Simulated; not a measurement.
Task: a comparison of functionals at one structure of YB₂, space group P6/mmm, with the Python package of the program (0.2.0). Give the script and its output. Use (first run): PBEsol, PAW, the default cutoff (420 eV here), 5×5×4 k-points, Fermi-Dirac smearing of 0.1 eV. The script varies functional: pbesol, lda, blyp.

```
Y B
1.0
     3.30420    0.00000    0.00000
    -1.65210    2.86152    0.00000
     0.00000    0.00000    3.84650
Y B
1 2
Direct
  0.00000 0.00000 0.00000
  0.33333 0.66667 0.50000
  0.66667 0.33333 0.50000
```

`xc.py`:
```python
"""One structure of YB2 under several functionals."""

import warnings

import dft as az
from pymatgen.core import Lattice, Structure
from pymatgen.io.ase import AseAtomsAdaptor

warnings.simplefilter("ignore", az.DeckWarning)

pmg_structure = Structure(
    Lattice([(3.3042, 0.0, 0.0), (-1.6521, 2.861521, 0.0), (0.0, 0.0, 3.8465)]),
    ["Y", "B", "B"],
    [
        (0.0, 0.0, 0.0),
        (1 / 3, 2 / 3, 0.5),
        (2 / 3, 1 / 3, 0.5),
    ],
)
xtal = az.Crystal.from_ase(AseAtomsAdaptor.get_atoms(pmg_structure))

job = (
    xtal.calculation()
    .kpoints(5, 5, 4, center="monkhorst-pack")
    .occupations("fermi_dirac")
    .mixing("msr1", preconditioner="kerker_dos")
    .scf(max_iterations=150, extra_bands=12)
    .stress()
)

rows = []
for value in ["pbesol", "lda", "blyp"]:
    report = job.functional(value).run().report
    rows.append((value, report["free_energy_ev"] / len(report["lattice"]["sites"]), report["n_iterations"], sum(report["stress_gpa"][i][i] for i in range(3)) / 3, report["n_kpoints"]))

print("  functional   F/atom (eV)    iterations       P (GPa)      k-points")
for row in rows:
    print(f"{str(row[0]):>12s}  {row[1]:12.5f}  {row[2]:12d}  {row[3]:12.3f}  {row[4]:12d}")
```

```console
$ python xc.py
  functional   F/atom (eV)    iterations       P (GPa)      k-points
      pbesol   -1367.43446             6        -4.383            10
         lda   -1348.99751             6        -8.112            10
        blyp   -1391.79050             6         3.876            10
```

From lowest to highest: LDA (-8.1 GPa), PBEsol (-4.4 GPa) and BLYP (3.9 GPa). At a fixed cell a lower pressure usually means a smaller equilibrium volume, so LDA prefers the smallest cell and BLYP the largest.

BLYP can be off by several per cent in the lattices of metals, and by several GPa in the pressure at a fixed cell. For a metal this k-point mesh is coarse: on a finer one energies can move by several to tens of meV an atom and pressures by half a GPa or more, differences at one mesh by less. Pressure is positive in compression. The structure is a deposited one; some such entries were measured under pressure or heat, so a shift against it needn't be the functional's error alone. Total energies of different functionals can't be compared; pressures, moments and gaps at this one structure can. Finished in 2.8 s on 1 thread of AMD EPYC 7R43 64-Core Processor (Zen 3) (shared host), peak memory 0.42 GiB.
